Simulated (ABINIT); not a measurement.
# RbMnF3 (Pm-3m) in ABINIT: Hubbard U by linear response with LDA+U

Aim: the Hubbard U by linear response of RbMnF3 with LDA+U.

Program: ABINIT 10.8.3 (patched build). These are calculated values, not measurements. Logs are shortened: lines on timing, memory, paths and dates and some standing lists are left out, and cuts for length are marked. The log counts tension as positive stress, the text compression.

## (1) The structure

The structure is cubic, space group Pm-3m (No. 221). Conventional cell: a = 4.232 Å, b = 4.232 Å, c = 4.232 Å, α = 90.00°, β = 90.00°, γ = 90.00°. Mn (site symmetry m-3m) is surrounded by 6 F at 2.12 Å. Rb (site symmetry m-3m) has 12 F at 2.99 Å as nearest neighbours. Around F (site symmetry 4/mmm) lie 2 Mn at 2.12 Å.

The cell is a database's computed one.

## (2) Hubbard U by linear response, LDA+U, collinear spin, ferromagnetic start

The input, run.abi:

```
ndtset 2

pp_dirpath "./"
pseudos "Mn.LDA_PW-JTH.xml, Rb.LDA_PW-JTH.xml, F.LDA_PW-JTH.xml"

acell 3*1.0 Angstrom
rprim
     4.2324721400     0.0000000000     0.0000000000
     0.0000000000     4.2324721400     0.0000000000
     0.0000000000     0.0000000000     4.2324721400
ntypat 3
znucl 25 37 9
natom 5
typat 1 2 3 3 3
xred
            1/2            1/2            1/2
            0.0            0.0            0.0
            0.0            1/2            1/2
            1/2            1/2            0.0
            1/2            0.0            1/2

ecut 22.0
pawecutdg 44.0

kptopt 2
ngkpt 3 3 3
nshiftk 1
shiftk 0.0 0.0 0.0

ixc 7

nband 28
occopt 3
tsmear 0.00183747

nsppol 2
spinat
     0.0000000000     0.0000000000     4.0000000000
     0.0000000000     0.0000000000     0.0000000000
     0.0000000000     0.0000000000     0.0000000000
     0.0000000000     0.0000000000     0.0000000000
     0.0000000000     0.0000000000     0.0000000000
nsym 1

usepawu 1
lpawu 2 -1 -1
upawu 4.0 0.0 0.0 eV
jpawu 0.0 0.0 0.0 eV
dmatpuopt 1

nstep 120
tolvrs 1.0e-9

prteig 0
prtebands 0
prtden 0
prtwf 0

irdwfk 1
macro_uj 1
pawujat 1
pawujv1 -0.1 eV
pawujv2 0.1 eV
```

The input, gs.abi:

```
pp_dirpath "./"
pseudos "Mn.LDA_PW-JTH.xml, Rb.LDA_PW-JTH.xml, F.LDA_PW-JTH.xml"

acell 3*1.0 Angstrom
rprim
     4.2324721400     0.0000000000     0.0000000000
     0.0000000000     4.2324721400     0.0000000000
     0.0000000000     0.0000000000     4.2324721400
ntypat 3
znucl 25 37 9
natom 5
typat 1 2 3 3 3
xred
            1/2            1/2            1/2
            0.0            0.0            0.0
            0.0            1/2            1/2
            1/2            1/2            0.0
            1/2            0.0            1/2

ecut 22.0
pawecutdg 44.0

kptopt 2
ngkpt 3 3 3
nshiftk 1
shiftk 0.0 0.0 0.0

ixc 7

nband 28
occopt 3
tsmear 0.00183747

nsppol 2
spinat
     0.0000000000     0.0000000000     4.0000000000
     0.0000000000     0.0000000000     0.0000000000
     0.0000000000     0.0000000000     0.0000000000
     0.0000000000     0.0000000000     0.0000000000
     0.0000000000     0.0000000000     0.0000000000
nsym 1

usepawu 1
lpawu 2 -1 -1
upawu 4.0 0.0 0.0 eV
jpawu 0.0 0.0 0.0 eV
dmatpuopt 1

nstep 120
tolvrs 1.0e-9

prteig 0
prtebands 0
prtden 0
```

Potentials or basis: JTH PAW LDA v2.0.

Run with:

```bash
> abinit gs.abi > log 2>&1
> ln -s gso_WFK runi_DS1_WFK
> ln -s gso_WFK runi_DS2_WFK
> abinit run.abi > log 2>&1
> lruj runo_DS1_LRUJ.nc runo_DS2_LRUJ.nc > lruj.log 2>&1
```

run.abo:

```text
.Version 10.8.3 of ABINIT
 DATASET    1 : space group P1 (#  1); Bravais aP (primitive triclinic)
================================================================================
 Values of the parameters that define the memory need for DATASET  1.
     intxc =       0    ionmov =       0      iscf =      17    lmnmax =      18
     lnmax =       6     mgfft =      36  mpssoang =       3    mqgrid =    3001
     natom =       5  nloc_mem =       2    nspden =       2   nspinor =       1
    nsppol =       2      nsym =       1    n1xccc =       1    ntypat =       3
    occopt =       3   xclevel =       1
       mpw =        2546          nfft =       46656          nkpt =          14
 PAW method is used; the additional fine FFT grid is defined by:
   mgfftf=        48    nfftf =    110592
================================================================================
================================================================================

 DATASET    2 : space group P1 (#  1); Bravais aP (primitive triclinic)
================================================================================
 Values of the parameters that define the memory need for DATASET  2.
     intxc =       0    ionmov =       0      iscf =      17    lmnmax =      18
     lnmax =       6     mgfft =      36  mpssoang =       3    mqgrid =    3001
     natom =       5  nloc_mem =       2    nspden =       2   nspinor =       1
    nsppol =       2      nsym =       1    n1xccc =       1    ntypat =       3
    occopt =       3   xclevel =       1
       mpw =        2546          nfft =       46656          nkpt =          14
 PAW method is used; the additional fine FFT grid is defined by:
   mgfftf=        48    nfftf =    110592
================================================================================
================================================================================

--------------------------------------------------------------------------------
------------- Echo of variables that govern the present computation ------------
--------------------------------------------------------------------------------
 -outvars: echo values of preprocessed input variables --------
            acell      1.8897261259E+00  1.8897261259E+00  1.8897261259E+00 Bohr
              amu      5.49380500E+01  8.54678000E+01  1.89984032E+01
         atvshift1      -0.00367   -0.00367   -0.00367   -0.00367   -0.00367
                        -0.00367   -0.00367   -0.00367   -0.00367   -0.00367
                         0.00000    0.00000    0.00000    0.00000    0.00000
                         0.00000    0.00000    0.00000    0.00000    0.00000
                         0.00000    0.00000    0.00000    0.00000    0.00000
                         0.00000    0.00000    0.00000    0.00000    0.00000
                         0.00000    0.00000    0.00000    0.00000    0.00000
                         0.00000    0.00000    0.00000    0.00000    0.00000
                         0.00000    0.00000    0.00000    0.00000    0.00000
                         0.00000    0.00000    0.00000    0.00000    0.00000
         atvshift2       0.00367    0.00367    0.00367    0.00367    0.00367
                         0.00367    0.00367    0.00367    0.00367    0.00367
                         0.00000    0.00000    0.00000    0.00000    0.00000
                         0.00000    0.00000    0.00000    0.00000    0.00000
                         0.00000    0.00000    0.00000    0.00000    0.00000
[... 652 lines left out ...]
internal            : -2.02653028554715E+02
'-kT*entropy'       : -6.82878367235183E-13
total_energy        : -2.02653028554716E+02
total_energy_eV     : -5.51446983392018E+03
...

--- !EnergyTermsDC
iteration_state     : {dtset: 2, }
comment             : '"Double-counting" decomposition of free energy'
band_energy         : -2.59065094947136E+01
Ewald energy        : -1.22134172184523E+02
psp_core            :  8.42646273563259E+00
xc_dc               : -5.91863998844342E+01
PAW spherical_terms : -3.83789701062833E+00
internal            : -2.02638515838666E+02
'-kT*entropy'       : -6.82878367235183E-13
total_energy_dc     : -2.02638515838667E+02
total_energy_dc_eV  : -5.51407492279831E+03
...

--- !EnergyTermsWithPAWCore
iteration_state     : {dtset: 2, }
comment             : 'Components of total free energy, including PAW core contributions'
Total energy        : -4.43240696383387E+03
Total energy DC     : -4.43239245111783E+03
Total energy (eV)   : -1.20611937892259E+05
Total energy DC (eV): -1.20611542981138E+05
...

 Cartesian components of stress tensor (hartree/bohr^3)
  sigma(1 1)=  1.31256616E-04  sigma(3 2)=  4.63408835E-13
  sigma(2 2)=  1.31256609E-04  sigma(3 1)=  2.58652229E-14
  sigma(3 3)=  1.31256554E-04  sigma(2 1)= -8.68353776E-13

-Cartesian components of stress tensor (GPa)         [Pressure= -3.8617E+00 GPa]
- sigma(1 1)=  3.86170298E+00  sigma(3 2)=  1.36339586E-08
- sigma(2 2)=  3.86170275E+00  sigma(3 1)=  7.60981131E-10
- sigma(3 3)=  3.86170113E+00  sigma(2 1)= -2.55478501E-08

== END DATASET(S) ==============================================================
================================================================================

 -outvars: echo values of variables after computation  --------
            acell      1.8897261259E+00  1.8897261259E+00  1.8897261259E+00 Bohr
           etotal1    -2.0266757414E+02
           etotal2    -2.0263851584E+02
            fcart1    -4.1657399773E-09 -1.0869703481E-08  9.0569744956E-09
                       3.5284813006E-09  9.8999027381E-09 -7.4406492620E-09
                       1.3867184800E-09 -1.2824819162E-09  8.0731575504E-10
                      -1.4052841833E-10 -1.3828302251E-09 -2.7777150047E-09
                      -6.0893138495E-10  3.6351128847E-09  3.5407401607E-10
            fcart2    -3.7527145472E-09 -1.0069011996E-08  7.6325752481E-09
                       3.7134479602E-09  8.7688302774E-09 -5.3873472811E-09
                       1.1305596454E-09 -1.1138095031E-09 -5.4226411578E-11
                      -4.7234491759E-10 -1.2913904387E-09 -2.5625125484E-09
                      -6.1894814081E-10  3.7053816606E-09  3.7151099295E-10
            rprim      4.2324721400E+00  0.0000000000E+00  0.0000000000E+00
                       0.0000000000E+00  4.2324721400E+00  0.0000000000E+00
                       0.0000000000E+00  0.0000000000E+00  4.2324721400E+00
           strten1     1.3367510819E-04  1.3367510529E-04  1.3367516098E-04
                      -1.4475459012E-14 -1.0708372806E-12 -4.9772925685E-13
           strten2     1.3125661644E-04  1.3125660852E-04  1.3125655359E-04
                       4.6340883535E-13  2.5865222918E-14 -8.6835377554E-13
           xangst      2.1162360700E+00  2.1162360700E+00  2.1162360700E+00
                       0.0000000000E+00  0.0000000000E+00  0.0000000000E+00
                       0.0000000000E+00  2.1162360700E+00  2.1162360700E+00
                       2.1162360700E+00  2.1162360700E+00  0.0000000000E+00
                       2.1162360700E+00  0.0000000000E+00  2.1162360700E+00
             xred      5.0000000000E-01  5.0000000000E-01  5.0000000000E-01
                       0.0000000000E+00  0.0000000000E+00  0.0000000000E+00
                       0.0000000000E+00  5.0000000000E-01  5.0000000000E-01
                       5.0000000000E-01  5.0000000000E-01  0.0000000000E+00
                       5.0000000000E-01  0.0000000000E+00  5.0000000000E-01
 Calculation completed.
```

gs.abo:

```text
.Version 10.8.3 of ABINIT
 Symmetries : space group P1 (#  1); Bravais aP (primitive triclinic)
================================================================================
 Values of the parameters that define the memory need of the present run
     intxc =       0    ionmov =       0      iscf =      17    lmnmax =      18
[... 386 lines left out ...]
                       2.1162360700E+00  0.0000000000E+00  2.1162360700E+00
             xred      5.0000000000E-01  5.0000000000E-01  5.0000000000E-01
                       0.0000000000E+00  0.0000000000E+00  0.0000000000E+00
                       0.0000000000E+00  5.0000000000E-01  5.0000000000E-01
                       5.0000000000E-01  5.0000000000E-01  0.0000000000E+00
                       5.0000000000E-01  0.0000000000E+00  5.0000000000E-01
 Calculation completed.
```

lruj.log:

```text
.Version 10.8.3 of LRUJ
--------------------------------------------------------|---------------------------------------
 Linear:        -0.0433163    -0.0339802     6.3429130  |    0.0000007    0.0000003    0.0004769
*************************************************************************************************
*************************************************************************************************
```

Run time: 3.8 min. Hardware: 1 thread of Arm Neoverse V1, shared host; peak memory 0.15 GiB.

Results:

```yaml
Free_energy: -5514.4701 eV
Band_gap_on_the_k_mesh: 2.43 eV, indirect (least direct gap 4.14 eV)
Net_moment: 5.00 μB per cell
Site_moments: Mn +4.49; Rb -0.00; F +0.06 μB
Hubbard_U_from_linear_response: 6.34 eV
```

Eigenvalues of the final occupation matrices:
```
  site  spin  trace               eigenvalues
atom 1     1   3.85  0.76 0.76 0.76 0.78 0.78
atom 1     2   0.10  0.01 0.01 0.01 0.04 0.04
```

Caveat: the k mesh is coarse (spacing up to 0.49 Å⁻¹), so the values aren't converged; the shifted atom has its images in every cell, so this scalar value isn't converged in cell size and belongs to these projectors alone; the cutoff is too short for stress, so the log's stress isn't used; an odd mesh through Γ misses points on the zone boundary, where band edges often lie; a cell with one magnetic atom can't hold antiferromagnetic order, which such compounds often take.
